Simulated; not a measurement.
# A point defect in Pt: Cu on a Pt site, part 3 of 3

A defect calculation: Cu on a Pt site in Pt, supercell of 27 sites.

DFT PBE, scalar-relativistic, plane waves, PAW. Earlier steps stand in the parts before.

## (7) Host supercell without the defect

The COD entry's cell or inner coordinates are ideal or old and differ from later refinements, so a difference from it is no clean test against experiment.

Contents of input.yaml:

```yaml
crystal:
  lattice:
    - [0.0, 5.9551651636, 5.9551651636]
    - [5.9551651636, 0.0, 5.9551651636]
    - [5.9551651636, 5.9551651636, 0.0]
  atoms:
    - { symbol: Pt, position: [0.0, 0.0, 0.0] }
    - { symbol: Pt, position: [0.0, 0.0, 0.3333333333] }
    - { symbol: Pt, position: [0.0, 0.0, 0.6666666667] }
    - { symbol: Pt, position: [0.0, 0.3333333333, 0.0] }
    - { symbol: Pt, position: [0.0, 0.3333333333, 0.3333333333] }
    - { symbol: Pt, position: [0.0, 0.3333333333, 0.6666666667] }
    - { symbol: Pt, position: [0.0, 0.6666666667, 0.0] }
    - { symbol: Pt, position: [0.0, 0.6666666667, 0.3333333333] }
    - { symbol: Pt, position: [0.0, 0.6666666667, 0.6666666667] }
    - { symbol: Pt, position: [0.3333333333, 0.0, 0.0] }
    - { symbol: Pt, position: [0.3333333333, 0.0, 0.3333333333] }
    - { symbol: Pt, position: [0.3333333333, 0.0, 0.6666666667] }
    - { symbol: Pt, position: [0.3333333333, 0.3333333333, 0.0] }
    - { symbol: Pt, position: [0.3333333333, 0.3333333333, 0.3333333333] }
    - { symbol: Pt, position: [0.3333333333, 0.3333333333, 0.6666666667] }
    - { symbol: Pt, position: [0.3333333333, 0.6666666667, 0.0] }
    - { symbol: Pt, position: [0.3333333333, 0.6666666667, 0.3333333333] }
    - { symbol: Pt, position: [0.3333333333, 0.6666666667, 0.6666666667] }
    - { symbol: Pt, position: [0.6666666667, 0.0, 0.0] }
    - { symbol: Pt, position: [0.6666666667, 0.0, 0.3333333333] }
    - { symbol: Pt, position: [0.6666666667, 0.0, 0.6666666667] }
    - { symbol: Pt, position: [0.6666666667, 0.3333333333, 0.0] }
    - { symbol: Pt, position: [0.6666666667, 0.3333333333, 0.3333333333] }
    - { symbol: Pt, position: [0.6666666667, 0.3333333333, 0.6666666667] }
    - { symbol: Pt, position: [0.6666666667, 0.6666666667, 0.0] }
    - { symbol: Pt, position: [0.6666666667, 0.6666666667, 0.3333333333] }
    - { symbol: Pt, position: [0.6666666667, 0.6666666667, 0.6666666667] }
basis:
  ecutwfc: 420
  xc_grid: 2
kpoints:
  mp_grid: { grid: [4, 4, 4], shift: [0.0, 0.0, 0.0] }
hamiltonian:
  xc: pbe
scf:
  occupations: { method: gaussian, width: 0.1 }
output:
  forces: true
  stress: true
  eigenvalues: true
  write_density: true
  write_potential: true
  elf: true
  volumetric_format: npy
```

Run with:

```sh
dft run input.yaml --threads 4 --pin off --max-ram 10240MiB --backend cpu --events-out ev --progress --plain --runs-dir out
```

The log of the run:

```text
Warning: RAYON_NUM_THREADS=4 ignored (pool sized by the plan → 4); use --threads N
Engine: dft, x86_64-unknown-linux-gnu
Pseudopotentials: kind: paw
Pseudopotential: Pt, paw, valence charge 18, recommended cutoff 420 eV (normal), Pt.paw
Functional definition: PBE
  parameter kappa = 0.804
  parameter beta = 0.06672455060314922
  exchange = pbe_x(kappa = kappa, mu = beta*pi^2/3)
  correlation = pbe_c(beta = beta)
Crystal: 27 atoms, lattice volume = 422.388 Å³
Basis set: ecut = 420 eV, 8363 PW (Γ), exchange–correlation on 120×120×120 points (8 copies of the dense FFT grid, shifted against one another)
Bands: 292, of which v1, the nominal top of the filled ones, is band 243 counted from 1 (242 counted from 0)
Symmetry: 1296 space group operations
Space group: Fm-3m (ITA 225), of the structure as read, at distance tolerance 7.5e-5 Å
k-points: 8 of 64
Non-local potential: Pt, projectors of the file, l = 0: 3, l = 1: 2, l = 2: 2, l = 3: 1
PAW form: soft (Blöchl's): semilocal exchange-correlation on the pseudo side does not see the compensation charge
PAW one-centre angular grid: Pt, 590 points (default); XC on 64 Gauss nodes
Initial density: superposition of atomic densities (neutral atoms: chi_scale 0, normalization atom), corrected by the library's trained network
Initial wavefunctions: pseudopotential atomic-orbital guess
Functional: x = pbe(κ = 0.804, μ = 0.2195149727645171), c = pbe(β = 0.06672455060314922)
SCF iter   1: F=—  HF=-338121.575420 eV  |F-HF|=—  |Δ(HF+E_count)|=         —  Δρ=3.26e-3  dr2=7.10e-3  ethr=1.77e-3  ⟨swp⟩=5.0  Hψ=7424  notcnv=0  defer=164
preconditioner: auto → Kerker (q_TF=auto, 2.793 Å⁻¹)  [metal: Δε(μ)=0.004 eV  Ē_g=8.275 eV  σ=0.100 eV  W_gap=0.02  n_scr=168 (ndim 8)  ℏωp=29.7 eV  f_vac=0.000  D(μ)=57.94/eV (n_scr^D=892)]
SCF iter   2: F=—  HF=-338121.598352 eV  |F-HF|=—  |Δ(HF+E_count)|=   2.29e-2  Δρ=1.79e-3  dr2=2.13e-3  ethr=1.46e-6  ⟨swp⟩=3.0  Hψ=4764  notcnv=0  defer=179
SCF iter   3: F=—  HF=-338121.603389 eV  |F-HF|=—  |Δ(HF+E_count)|=   5.04e-3  Δρ=1.27e-4  dr2=2.08e-5  ethr=4.38e-7  ⟨swp⟩=2.0  Hψ=3095  notcnv=0  defer=179
SCF iter   4: F=—  HF=-338121.604284 eV  |F-HF|=—  |Δ(HF+E_count)|=   8.95e-4  Δρ=4.65e-5  dr2=4.13e-6  ethr=4.28e-9  ⟨swp⟩=2.1  Hψ=3611  notcnv=0  defer=179
SCF iter   5: F=—  HF=-338121.604286 eV  |F-HF|=—  |Δ(HF+E_count)|=   1.10e-6  Δρ=1.48e-5  dr2=5.62e-7  ethr=8.50e-10  ⟨swp⟩=2.0  Hψ=2684  notcnv=0  defer=179
SCF iter   6: F=-338121.604286 eV  HF=-338121.604286 eV  |F-HF|=6.34e-9  |Δ(HF+E_count)|=   2.81e-8  Δρ=3.36e-6  dr2=3.82e-8  ethr=2.06e-11  ⟨swp⟩=10.2  Hψ=13559  notcnv=0
SCF 1 converged in 6 iterations: F = -338121.604286 eV  dr2 = 3.82e-8
SCF converged after 6 iterations
Free energy (F): -338121.604286 eV
Harris-Foulkes:  -338121.604286 eV  (|F-HF|=6.34e-9)
Internal energy: -338121.314413 eV  (E = F + TS)
E sigma→0 (E₀):  -338121.459349 eV
Entropy (-TS):   -0.289873 eV (-10.736 meV/atom)
Fermi energy:    22.306325 eV
--- Per-component energies (eV) ---
  E_band       = -3918.851942
  E_kinetic    = 17201.470612
  E_local      = -40764.207445  (includes V_loc(G=0)·N_el)
  E_nonlocal   = 5396.106897
  E_hartree    = 15101.129938
  E_xc         = -7063.295558
  E_vxc        = -8170.322181  (∫ρ·V_xc dr)
  E_paw        = -255255.705710  (= ΣΔE_a)
  E_vpaw       = -7784.187670  (= ΣTr[D̂ρ^β])
  E_aug_tail   = 0.005501  (compensation charges beyond the density's cutoff)
  E_ewald      = -72736.818648
  E_smearing   = -0.289873  (= −TS)
  E_closure    = 0.000000  (closes the sum)
  Σ components = -338121.604286   (vs F -338121.604286, Δ=0.00e0)
--- Forces (eV/Å), atoms counted from 1 ---
  atom   1  Pt     0.00000000    -0.00000000    -0.00000000
  atom   2  Pt     0.00000000    -0.00000000     0.00000000
  atom   3  Pt     0.00000000    -0.00000000     0.00000000
  atom   4  Pt    -0.00000000    -0.00000000    -0.00000000
  atom   5  Pt     0.00000000     0.00000000     0.00000000
  atom   6  Pt     0.00000000    -0.00000000    -0.00000000
  atom   7  Pt    -0.00000000    -0.00000000     0.00000000
  atom   8  Pt     0.00000000    -0.00000000     0.00000000
  atom   9  Pt     0.00000000    -0.00000000     0.00000000
  atom  10  Pt     0.00000000    -0.00000000    -0.00000000
  atom  11  Pt     0.00000000    -0.00000000    -0.00000000
  atom  12  Pt     0.00000000    -0.00000000     0.00000000
  atom  13  Pt     0.00000000     0.00000000    -0.00000000
  atom  14  Pt     0.00000000    -0.00000000    -0.00000000
  atom  15  Pt     0.00000000     0.00000000     0.00000000
  atom  16  Pt     0.00000000    -0.00000000     0.00000000
  atom  17  Pt     0.00000000    -0.00000000     0.00000000
  atom  18  Pt     0.00000000    -0.00000000     0.00000000
  atom  19  Pt     0.00000000    -0.00000000    -0.00000000
  atom  20  Pt     0.00000000    -0.00000000    -0.00000000
  atom  21  Pt     0.00000000    -0.00000000    -0.00000000
  atom  22  Pt     0.00000000    -0.00000000    -0.00000000
  atom  23  Pt     0.00000000     0.00000000     0.00000000
  atom  24  Pt     0.00000000    -0.00000000    -0.00000000
  atom  25  Pt     0.00000000    -0.00000000    -0.00000000
  atom  26  Pt     0.00000000    -0.00000000    -0.00000000
  atom  27  Pt     0.00000000    -0.00000000     0.00000000
  max |Σ_I F_I| component: 3.68e-27 eV/Å
--- Stress (GPa, compression-positive) ---
        0.132247      -0.000000      -0.000000
        0.000000       0.132247       0.000000
        0.000000      -0.000000       0.132247
  P = ⅓ Tr σ = 0.1322 GPa (1.322 kbar)
--- Band table (eV; the first three rows and the last of 8) ---
  k-point 0: bands = ["-76.0718", "-76.0510", "-76.0510", "-76.0510", "-76.0510", "-76.0510", "-76.0510", "-76.0510", "-76.0510", "-76.0441", "-76.0441", "-76.0441", "-76.0441", "-76.0441", "-76.0441", "-76.0371", "-76.0371", "-76.0371", "-76.0371", "-76.0371", "-76.0371", "-76.0371", "-76.0371", "-76.0371", "-76.0371", "-76.0371", "-76.0371", "-30.4011", "-30.4011", "-30.4011", "-30.4011", "-30.4011", "-30.4011", "-30.4011", "-30.4011", "-30.3869", "-30.3869", "-30.3869", "-30.3869", "-30.3869", "-30.3869", "-30.3711", "-30.3711", "-30.3711", "-30.3711", "-30.3711", "-30.3711", "-30.3711", "-30.3711", "-30.3711", "-30.3711", "-30.3711", "-30.3711", "-30.3697", "-30.3697", "-30.3697", "-30.3697", "-30.3697", "-30.3697", "-30.3697", "-30.3697", "-30.3697", "-30.3697", "-30.3697", "-30.3697", "-30.2073", "-30.2073", "-30.2073", "-30.2073", "-30.2073", "-30.2073", "-30.2073", "-30.2073", "-30.2073", "-30.2073", "-30.2073", "-30.2073", "-30.1942", "-30.1942", "-30.1942", "-30.1942", "-30.1942", "-30.1942", "-30.1942", "-30.1942", "-30.1942", "-30.1942", "-30.1942", "-30.1942", "-30.1353", "-30.1353", "-30.1353", "-30.1353", "-30.1353", "-30.1353", "-30.1353", "-30.1353", "-30.1353", "-30.1353", "-30.1353", "-30.1353", "-30.1353", "-30.1353", "-30.1353", "-30.1353", "-30.0897", "-30.0897", "-30.0897", "12.4583", "15.1316", "15.1316", "15.1316", "15.1316", "15.1316", "15.1316", "15.1316", "15.1316", "15.8305", "15.8305", "15.8305", "15.8305", "15.8305", "15.8305", "16.5928", "16.5928", "16.5928", "16.5928", "16.5928", "16.5928", "16.7457", "16.7457", "16.7457", "16.7457", "16.7457", "16.7457", "16.7457", "16.7457", "16.7457", "16.7457", "16.7457", "16.7457", "17.6774", "17.6774", "17.6774", "17.6774", "17.6774", "17.6774", "17.6774", "17.6774", "17.6774", "17.6774", "17.6774", "17.6774", "18.7127", "18.7127", "18.7127", "18.7993", "18.7993", "18.7993", "18.7993", "18.7993", "18.7993", "18.7993", "18.7993", "18.7993", "18.7993", "18.7993", "18.7993", "18.9009", "18.9009", "18.9009", "18.9009", "18.9009", "18.9009", "18.9009", "18.9009", "18.9009", "18.9009", "18.9009", "18.9009", "18.9009", "18.9009", "18.9009", "18.9009", "19.1976", "19.1976", "19.1976", "19.1976", "19.1976", "19.1976", "19.1976", "19.1976", "20.3102", "20.3102", "20.3102", "20.3102", "20.3102", "20.3102", "20.5157", "20.5157", "20.5157", "20.5157", "20.5157", "20.5157", "20.5157", "20.5157", "20.5157", "20.5157", "20.5157", "20.5157", "20.7483", "20.7483", "21.3309", "21.3309", "21.3309", "21.3309", "21.3309", "21.3309", "21.3309", "21.3309", "21.3309", "21.3309", "21.3309", "21.3309", "21.5154", "21.5154", "21.5154", "21.5154", "21.5154", "21.5154", "21.5154", "21.5154", "21.5154", "21.5154", "21.5154", "21.5154", "21.5154", "21.5154", "21.5154", "21.5154", "21.6965", "21.6965", "21.6965", "21.6965", "21.6965", "21.6965", "21.6965", "21.6965", "21.6965", "21.6965", "21.6965", "21.6965", "21.8723", "21.8723", "21.8723", "21.8723", "21.8723", "21.8723", "26.5121", "26.5121", "26.5121", "26.5121", "26.5121", "26.5121", "26.5121", "26.5121", "26.5121", "26.5121", "26.5121", "26.5121", "30.8267", "30.8267", "30.8267", "30.8267", "30.8267", "30.8267", "30.8267", "30.8267", "30.8267", "30.8267", "30.8267", "30.8267", "31.7188", "31.7188", "31.7188", "31.7188", "31.7188", "31.7188", "31.7188", "31.7188", "31.7188", "31.7188"]
[... 3 lines left out ...]
```

Wall time 15 s (4 threads of Intel Xeon Platinum 8259CL at 2.50GHz (Skylake/Cascade Lake), shared host); peak memory 2.6 GiB.

Density in a lattice plane of the grid's cell (edges 8.42 and 8.42 Å, at 0.000 of the third edge), which holds Pt.

Ten even steps from '0' (0.26 e/Å³) to '9' (11.94 e/Å³):
```
673000036730000367300003
121000001210000012100000
000000000000000000000000
000000000000000000000000
200000232000002420000024
841000478410003884100038
983000169830001698300016
453000014530000145300001
011000000110000001100000
000000000000000000000000
000000110000001100000011
410000354100003541000035
961000389610003896100038
883000148830001487400014
242000002420000023200000
000000000000000000000000
000000000000000000000000
100000121000001210000012
630000376300003763000037
972000279720002797200027
```
Columns run along the first of these edges and rows up along the second, over one cell in 24 and 20 even steps from the bottom left corner. Atoms in the plane (fractional): Pt at (0.00, 0.00), Pt at (0.00, 0.33), Pt at (0.00, 0.67), Pt at (0.33, 1.00), Pt at (0.33, 0.33), Pt at (0.33, 0.67), Pt at (0.67, 1.00), Pt at (0.67, 0.33), Pt at (0.67, 0.67).

ELF in the same plane.

Ten even steps from ' ' (0.24) to '@' (0.68):
```
@@@@%%--    ::##@@@@%%::    ..##@@@@%%::    ::##
==**++::      ..==**++::      ..==**++::      ..
                                                
..        ........        ........        ......
**::      ::**%%**::      ::**%%**::      ::**%%
@@%%--    ::%%@@@@%%--    ::%%@@@@%%--    ::%%@@
@@@@##::    ++@@@@@@##::    ++@@@@@@##..    ++@@
%%@@##--      ++%%@@##::      ++%%@@##::      ++
::----..        ::==--..        ::----..        
                                                
::        ..----::        ..--==::        ..----
%%++      ::##@@%%++      ::##@@%%++      --##@@
@@@@++    ..##@@@@@@++    ::##@@@@@@++    ::##@@
@@@@%%::    --%%@@@@%%::    --%%@@@@%%::    --%%
**%%**::      ::**%%**::      ::**%%**::      ::
........        ........        ........        
                                                
==..      ::++**==..      ::++**==..      ::++**
@@##::    ::%%@@@@##..    ::%%@@@@##::    --%%@@
@@@@**..  ..**@@@@@@##..  ..##@@@@@@**..  ..**@@
```
Columns run along the first of these edges and rows up along the second, over one cell in 24 and 20 even steps from the bottom left corner. Atoms in the plane (fractional): Pt at (0.00, 0.00), Pt at (0.00, 0.33), Pt at (0.00, 0.67), Pt at (0.33, 1.00), Pt at (0.33, 0.33), Pt at (0.33, 0.67), Pt at (0.67, 1.00), Pt at (0.67, 0.33), Pt at (0.67, 0.67).

Both are smooth fields of the valence electrons: close to the nuclei they are not physical.

The supercell's rows, in vectors of the relaxed cell: 3 0 0; 0 3 0; 0 0 3.

## (8) Setting up the defect

The atom at (0.000, 0.000, 0.000) of the supercell is replaced. The other atoms start on their ideal sites. Its neighbours are 12 Pt at 2.81 Å.

## (9) Relaxation at the host's cell

input.yaml, as its differences from that of step 7:

```diff
@@ -6,3 +6,3 @@
   atoms:
-    - { symbol: Pt, position: [0.0, 0.0, 0.0] }
+    - { symbol: Cu, position: [0.0, 0.0, 0.0] }
     - { symbol: Pt, position: [0.0, 0.0, 0.3333333333] }
@@ -44,3 +44,3 @@
   forces: true
-  stress: true
+  stress: false
   eigenvalues: true
@@ -50 +50,5 @@
   volumetric_format: npy
+relax:
+  adjacent_minimum: "off"
+  f_tol: 0.025
+  max_steps: 45
```

Run with:

```sh
dft run input.yaml --threads 4 --pin off --max-ram 10240MiB --backend cpu --events-out ev --progress --plain --runs-dir out
```

The log of the run, cut to the lines that bear on the results:

```text
Warning: RAYON_NUM_THREADS=4 ignored (pool sized by the plan → 4); use --threads N
[...]
[... 1 set-up line as earlier in the session ...]
Pseudopotential: Cu, paw, valence charge 19, recommended cutoff 420 eV (normal), Cu.paw
[... 2 set-up lines as earlier in the session ...]
[...]
Crystal: 27 atoms, lattice volume = 422.388 Å³
[...]
  atom   1  Cu    -0.00000000    -0.00000000     0.00000000
  atom   2  Pt    -0.00118522    -0.00118522    -0.00000000
  atom   3  Pt     0.00118522     0.00118522    -0.00000000
  atom   4  Pt    -0.00118522    -0.00000000    -0.00118522
  atom   5  Pt    -0.00133701     0.00133701     0.00133701
  atom   6  Pt     0.00000000     0.00118522    -0.00118522
  atom   7  Pt     0.00118522    -0.00000000     0.00118522
  atom   8  Pt    -0.00000000    -0.00118522     0.00118522
[...]
--- Band table (eV; the first three rows and the last of 8) ---
[...]
```

## (10) The output, continued: Cu on a Pt site (a), charge +0, atoms relaxed at the host's cell

Output, continued, cut to the lines that bear on the results:

```text
[...]
--- Relaxed structure (4 steps of the walk, 4 accepted, 0 SCFs on fresh bases) ---
  F+E_penalty+E_count = -332224.20722869 eV   max|allowed force component| = 8.675e-3 eV/Å
  atoms:
    - { symbol: Cu, position: [3.0343467748892763e-21, 3.560300215867923e-19, -3.0377182713040007e-19] }
    - { symbol: Pt, position: [1.7953218418084058e-19, 1.7953218418084058e-19, 0.32939276406876017] }
[...]
    - { symbol: Pt, position: [0.6671789694312296, 0.3328210305687704, 0.33282103056877044] }
    - { symbol: Pt, position: [0.6671789694312296, 0.33282103056877044, 0.6671789694312296] }
    - { symbol: Pt, position: [0.6666773298236781, 0.6666773298236781, -3.198947103444372e-5] }
    - { symbol: Pt, position: [0.6671789694312296, 0.6671789694312296, 0.33282103056877044] }
    - { symbol: Pt, position: [0.6666773298236781, 0.6666773298236781, 0.6666773298236781] }
```

Run time: 67 s. Hardware: 4 threads of Intel Xeon Platinum 8259CL at 2.50GHz (Skylake/Cascade Lake), shared host; peak memory 2.7 GiB.

Relaxation path:

| step | energy from step 1 (eV/cell) | largest force component (eV/Å) |
| --- | --- | --- |
| 1 | 0.0000 | 0.3656 |
| 2 | -0.0048 | 0.3453 |
| 3 | -0.1053 | 0.0087 |
| 4 | -0.1053 | 0.0087 |

Step 1 is the start. Step 4 solves the same geometry again.

The largest move, 0.03 Å, is shared by several atoms, Pt2 among them.

The maps below use the cell's axes, with the origin moved to put the defect at the centre.

Density in a lattice plane of the grid's cell (edges 8.42 and 8.42 Å, at 0.512 of the third edge), which holds Cu and Pt.

Ten even steps from '0' (0.21 e/Å³) to '9' (53.51 e/Å³):
```
000000000000000000000000
000000000000000000000000
000111000001110000011100
000112100001111000011110
000001100000010000000100
000000000000000000000000
000000000000000000000000
000000000000000000000000
000110000001200000011000
000121000003950000012100
000011100000351000001110
000000000000000000000000
000000000000000000000000
000000000000000000000000
000000000000000000000000
000111000001110000011100
000121000001210000012100
000011100000111000001100
000000000000000000000000
000000000000000000000000
```
Columns run along the first of these edges and rows up along the second, over one cell in 24 and 20 even steps from the bottom left corner. Atoms in the plane (fractional): Cu at (0.51, 0.49), Pt at (0.51, 0.82), Pt at (0.51, 0.16), Pt at (0.84, 0.49), Pt at (0.84, 0.82), Pt at (0.84, 0.16), Pt at (0.18, 0.49), Pt at (0.18, 0.82), Pt at (0.18, 0.16).

ELF in the same plane.

Ten even steps from '0' (0.14) to '9' (0.87):
```
112221111122211111222111
125654111246641112566411
115777421257764112577742
113677631136776311367763
111356642113666411135664
111123332111233211112332
111112111000111121111111
113432110000000112343111
125675310003310012576521
115777631005971012577752
112577642101572001367763
111245531100011001124553
111111221111000001111221
111111111122211112221111
124542111245531112554211
125776311257764112577631
114677631136776312477762
111467641114676411146763
111134431111344211112443
111111111111111111111111
```
Columns run along the first of these edges and rows up along the second, over one cell in 24 and 20 even steps from the bottom left corner. Atoms in the plane (fractional): Cu at (0.51, 0.49), Pt at (0.51, 0.82), Pt at (0.51, 0.16), Pt at (0.84, 0.49), Pt at (0.84, 0.82), Pt at (0.84, 0.16), Pt at (0.18, 0.49), Pt at (0.18, 0.82), Pt at (0.18, 0.16).

Both are smooth fields of the valence electrons: close to the nuclei they are not physical.

## (11) Formation energy and levels

| charge | E(defect cell) - E(host) (eV) | formation energy (eV) | moment over the host's (μB) | largest move (Å) | neighbours |
| --- | --- | --- | --- | --- | --- |
| 0 | 5897.370 | -0.47 | 0.00 | 0.03 | 12 Pt at 2.77 Å |

Atoms are taken from and returned to the elements' standard states: Pt -12523.018 eV, Cu -6625.175 eV an atom at this level.

## (12) Outcome

This closing draws on all 3 parts. Changes of volume or cell count from the first structure of part 1.

```
                                                                          quantity                                                                      value
                                                       relaxed cell (conventional)  a = 3.970 Å, b = 3.970 Å, c = 3.970 Å, α = 90.00°, β = 90.00°, γ = 90.00°
                                                              space group (0.01 Å)                                                            Fm-3m (No. 225)
                                                                            volume                                                              15.64 Å³/atom
                                                                          host gap                                                               none (metal)
                                                         formation energy, neutral                                                                   -0.47 eV
                        nearest atoms after relaxation, one image of each, neutral                                                            12 Pt at 2.77 Å
step 5, run with hubbard.sites [{species: Pt, l: f, u_eff: 30.0}] (against step 4)                                                                    refused
```

In words: Relaxation raised the volume by 4.2 %. PBE usually gives cells somewhat too large. A measured lattice constant a of Pt is 3.9239 Å (300 K; a printed reference work, textbook); the calculated 3.970 Å misses it by +1.2 %. That is the cell relaxed with PBE, without thermal expansion or zero-point motion. The formation energy is negative (-0.47 eV) against the pure elements; that shows a strong bond to the host, and competing compounds set the real limit. Spin polarisation was off in the neutral run, so a moment could not show there. A cell of 27 sites leaves finite-size errors of tenths of an eV, or more where the defect fills or empties host bands. A distortion of lower symmetry was not tried. The runs treat Pt without spin-orbit coupling.
